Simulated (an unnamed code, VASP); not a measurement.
RbH in VASP and in the unnamed code

```xyz
2
Lattice="0.0000 3.0222 3.0222 3.0222 0.0000 3.0222 3.0222 3.0222 0.0000" Properties=species:S:1:pos:R:3 pbc="T T T"
Rb    0.0000    0.0000    0.0000
H     3.0222    3.0222    3.0222
```

Alike in both runs: task single point; functional PBE; k mesh 8 × 8 × 8; occupations gaussian, width 0.02 eV; non-collinear spin, spin-orbit coupling.

|  | VASP | unnamed code |
| --- | --- | --- |
| version | VASP 6.6.1 | unnamed code |
| potentials or method | VASP PAW PBE potentials, release 64 (Rb_sv, H) | plane waves, PAW |
| plane-wave cutoff (eV) | 520 | 420 |
| valence electrons in the cell | 10 | 10 |

|  | VASP | unnamed code | unnamed code less VASP |
| --- | --- | --- | --- |
| gap on the k mesh at the Fermi level (eV) | 2.92 | 2.92 | +0.004 |
| least direct gap on the mesh (eV) | 2.92 | 2.92 | +0.004 |
| pressure (GPa) | 0.0 | 0.0 | +0.01 |
| net moment per atom (μB) | 0.00 | 0.00 | 0.000 |

The functional is the same, so the differences come from potentials, cutoffs and numerics.

Run times:

|  | VASP | unnamed code |
| --- | --- | --- |
| wall time | not given | 10 s |
| run on | 1 core | 1 thread |
| processor | AMD EPYC 9R45 (Zen 5) | not recorded |
| launch command | `mpirun -np 1 vasp_ncl > vasp.out` | `dft run input.yaml --threads 1 --pin off --max-ram 2560MiB --backend cpu --events-out ev --progress --plain --runs-dir out` |

Each time is that of a single run on a host shared with other jobs, which can slow it. A run may also have computed things that aren't shown. The unnamed code was a development build.
